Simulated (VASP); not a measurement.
Al7BH24 (a cell with a defect), 32 atoms in the cell. The cell holds a defect, 32 atoms: a = 6.448 Å, b = 6.448 Å, c = 6.448 Å, α = 86.81°, β = 86.81°, γ = 86.81°. 

| Item | Value |
| --- | --- |
| Program | VASP 6.6.1 |
| Task | single point |
| Functional | PBE |
| Potentials or basis | VASP PAW PBE potentials, release 64 (B, Al, H) |
| Cutoff | 520 eV |
| k mesh | 3 × 3 × 3 |
| Occupations | fermi-dirac, width 0.01 eV |
| Spin | no spin polarisation |
| Dipole correction | no |
| Further INCAR settings | LREAL = Auto; ALGO = Normal; EDIFF = 1e-06; NBANDS = 46 |

Potentials or basis: VASP PAW PBE potentials, release 64 (B, Al, H).

Run with:

```bash
$ cat potpaw_PBE.64/B/POTCAR potpaw_PBE.64/Al/POTCAR potpaw_PBE.64/H/POTCAR > POTCAR
$ mpirun -np 1 vasp_std > vasp.out
```

Hardware: 1 thread of Intel(R) Xeon(R) 6975P-C (Granite Rapids), with other jobs on the host.

How long does it take, and how much memory?

Wall time 42 s on 1 thread of Intel(R) Xeon(R) 6975P-C (Granite Rapids) (shared host), peak memory 0.33 GiB. Counts: scf iterations 14, k points 6.
